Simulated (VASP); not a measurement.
Runs of VASP 6.6.1 on LuAs. It takes space group Fm-3m (No. 225, cubic). Conventional cell: a = 5.676 Å, b = 5.676 Å, c = 5.676 Å, α = 90.00°, β = 90.00°, γ = 90.00°. Lu (site symmetry m-3m) is surrounded by 6 As at 2.84 Å. As (site symmetry m-3m) has 6 Lu at 2.84 Å as nearest neighbours. The cell is a database's computed one.

```csv
task,level,spin,k mesh,smearing,further INCAR settings,gap on the mesh (eV),pressure (GPa)
band structure,r2SCAN,"SOC, no magnetisation",6 × 6 × 6,fermi-dirac 0.05 eV,ALGO = Normal; EDIFF = 1e-07,-,0.4
band structure,r2SCAN,off,8 × 8 × 8,fermi-dirac 0.05 eV,ALGO = Normal; EDIFF = 1e-06,-,0.5
single point,PBE,off,8 × 8 × 8,gaussian 0.012 eV,ALGO = Fast; EDIFF = 1e-06,none,(a)
single point,PBE,off,8 × 8 × 8,gaussian 0.016 eV,ALGO = Normal; EDIFF = 1e-06,none,(b)
band structure,SCAN,off,8 × 8 × 8,fermi-dirac 0.05 eV,ALGO = Normal; EDIFF = 1e-07,-,-1.7
```

Alike in all rows: potentials or basis VASP PAW PBE potentials, release 64 (Lu, As); cell as given; cutoff (eV) 520.

Q: Estimate the missing entries.

A: (a) 1.2; (b) 1.3.

Caveats: the PAW data sets were made with another functional, which shifts forces and pressure a little (some runs); spin-orbit coupling is left out, which moves the levels of the heavy elements (some runs).

A k mesh can miss the band edges, and rows without SOC leave out spin-orbit coupling on As, Lu.

A gap of «none» marks a metal or a gap under the smearing width.

Wall times with 2 atoms in the input: PBE single point (2 runs), 16 to 73 s each; r2SCAN band structure, 7 min; SCAN band structure, 8.5 min; r2SCAN band structure with spin-orbit coupling, 30 min. They ran on one MPI rank of Intel Xeon 6975P-C (Granite Rapids) or Intel Xeon Platinum 8488C (Sapphire Rapids). The times give a sense of scale, and aren't a controlled comparison. The hosts were shared with other jobs.
